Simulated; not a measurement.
YbP:

```
Yb P
1.0
     0.00000    2.77575    2.77575
     2.77575    0.00000    2.77575
     2.77575    2.77575    0.00000
Yb P
1 1
Direct
  0.50000 0.50000 0.50000
  0.00000 0.00000 0.00000
```

Base run:

| Property | Result |
| --- | --- |
| Program | unnamed code |
| Functional | PBEsol |
| Potentials or basis | built-in PAW |
| Cutoff | 420 eV (not typed: the program's choice for these potentials) |
| k mesh | 7 × 7 × 7 |
| Occupations | fermi-dirac, width 0.05 eV |
| Spin | collinear spin, ferromagnetic start |
| Starting moments | [0.2, 0.0] μB |
| Fixed moment | 0.2 μB |

Its results: pressure -1.3 GPa; site moments Yb +0.17; P +0.02 μB.

**Question.** The run is repeated on the same cell with these changes: fixed moment from 0.2 μB to 0.8 μB; moments at the start from [0.2, 0.0] to [0.8, 0.0]. What comes out?

**Answer.** Pressure -0.8 GPa; site moments Yb +0.53; P +0.17 μB.

Caveats: the total moment is fixed, so each spin has its own Fermi level; the PAW data sets come from PBE, with cores solved anew for the run's functional, which leaves a small shift of forces and pressure; the thresholds are loose for stress.

Of two timed runs behind this (PBEsol single point; inputs of 2 atoms), the shorter took 2.1 s of wall time and the longer 2.2 s, on 2 threads of Arm Neoverse V1. Launch command: `dft run input.yaml --threads 2 --pin off --max-ram 5632MiB --backend cpu --events-out ev --progress --plain --runs-dir out`. The hosts were shared, and the program was a development build.
